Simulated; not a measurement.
LaZn: all-electron results

```xyz
2
Lattice="3.7500 0.0000 0.0000 0.0000 3.7500 0.0000 0.0000 0.0000 3.7500" Properties=species:S:1:pos:R:3 pbc="T T T"
La    1.8750    1.8750    1.8750
Zn    0.0000    0.0000    0.0000
```

Atom numbers follow the list: La1, Zn2.

The cell is COD entry 9008827, as deposited and not checked against the literature; nothing was relaxed.

No spin–orbit coupling, which matters for the heavy atoms here.

Methods: DFT, PBE, all-electron LAPW, scalar-relativistic; DFT, PBE, PAW with the program's default frozen-core files, scalar-relativistic.

For LAPW: a Γ-centred 9×9×9 k mesh, Fermi–Dirac smearing of 0.05 eV, basis error target 1 meV/atom, no spin polarisation. PAW takes a cutoff of 420 eV at this cell. The runs share mesh, smearing and spin set-up. Values come from LAPW unless marked.

- Pressure at this cell: 0.66 GPa
- Band gap: none: with an odd electron count and no spin polarisation the bands can't all be full, a metal in this set-up (spin order or a larger cell could open a gap)
- Density of states at the Fermi level (0.2 eV bin): 2.13 states/eV per cell
- Löwdin charges (with 0.27 e of the cell spilling out of the atomic basis, so their sizes and signs hang on that basis): La1 -0.68, Zn2 0.95 e
- Bader charges (from the PAW run): La1 +0.96, Zn2 -0.96 e
- Volume per atom: 26.37 Å³

Of two timed runs behind this (inputs of 2 atoms), the shorter took 20 s of wall time and the longer 27 s, on one thread of Intel Xeon Platinum 8259CL (Skylake/Cascade Lake). Launch command: `dft run input.yaml --threads 1 --pin off --max-ram 2048MiB --backend cpu --events-out ev --progress --plain --runs-dir out`. The hosts were shared, and the program was a development build.
